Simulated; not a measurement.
# 17O NMR of the central transition in Sr₄Tl₂CO₉

Cell: a Materials Project structure (computed, not necessarily an observed phase), taken as it stands.

Space group Imm2 (No. 44); a = 5.1299, b = 19.0862, c = 5.0833 Å.

| site | Wyckoff | site symmetry | x | y | z |
| --- | --- | --- | --- | --- | --- |
| Sr1 | 4d | m.. | 0.5000 | 0.1113 | 0.0110 |
| Sr2 | 4d | m.. | 0.0000 | 0.1134 | 0.5255 |
| Tl | 4d | m.. | 0.0000 | 0.2526 | 0.0100 |
| C | 2a | mm2 | 0.0000 | 0.0000 | 0.0217 |
| O8 | 4d | m.. | 0.0000 | 0.1415 | 0.0161 |
| O10 | 4d | m.. | 0.5000 | 0.2495 | 0.0076 |
| O12 | 4d | m.. | 0.0000 | 0.6346 | 0.0094 |
| O14 | 4c | .m. | 0.7188 | 0.5000 | 0.3925 |
| O16 | 2a | mm2 | 0.0000 | 0.0000 | 0.2772 |

One atom of each set is listed; the run and its k-mesh use a cell of 16 atoms with edges of 10.20, 10.20, 10.20 Å.

Computed with an electronic-structure code: DFT, PBE, plane waves and PAW, scalar-relativistic, 420 eV cutoff, Γ-centred 6×6×6 k-points, Fermi–Dirac smearing 0.02 eV.

17O has I = 5/2 and Q = -25.58 mb (Pyykkö 2018); at 21.1 T its Larmor frequency is ν₀ = 121.8 MHz. Only the quadrupole interaction is simulated: positions count from each site's isotropic chemical shift, and J coupling is left out, as are shift anisotropy and dipolar coupling, which fast spinning averages.

(1) What does the 17O spectrum (fast magic-angle spinning) show for each site?

Answers

(1) 

```tsv
site	first shell	C_Q (MHz)	η	P_Q (MHz)	δ_QIS (ppm)	breadth (kHz)
O8	1 Tl at 2.12 Å; also 4 Sr at 2.55–2.64 Å, 1 C at 2.70 Å	-6.70	0.03	6.70	-18.2	4.79
O10	4 Tl at 2.53–2.57 Å, 2 Sr at 2.62–2.64 Å	4.56	0.05	4.56	-8.42	2.23
O12	1 Tl at 2.15 Å, 4 Sr at 2.57–2.60 Å	-6.75	0.02	6.75	-18.4	4.84
O14	1 C at 1.30 Å; also 4 Sr at 2.64–3.07 Å	7.26	0.93	8.24	-27.5	7.42
O16	1 C at 1.30 Å; also 2 Sr at 2.51 Å	-7.21	0.96	8.24	-27.4	7.37
```

δ_QIS = −(ν_Q²/30ν₀²)[I(I+1) − 3/4](1 + η²/3) × 10⁶ ppm with ν_Q = 3|C_Q|/[2I(2I−1)]; it falls as 1/B₀² in ppm, and the breadth as 1/B₀ in kHz.

At O8 V_zz points along its bond to Tl (within 2°). At O12 V_zz points along its shortest bond, to Tl (within 1°).

The largest force is 0.3 eV/Å, so the atoms aren't at the calculated equilibrium and relaxing them would move these values. Without spin–orbit coupling the gradients at and beside Tl can be off by some per cent, at some sites by more.

The run behind this (16 atoms in its input) took 2.8 min of wall time on one thread of Arm Neoverse V1. Launch command: `dft run input.yaml --threads 1 --pin off --max-ram 2560MiB --backend cpu --events-out ev --progress --plain --runs-dir out`. The host was shared, and the program was a development build.
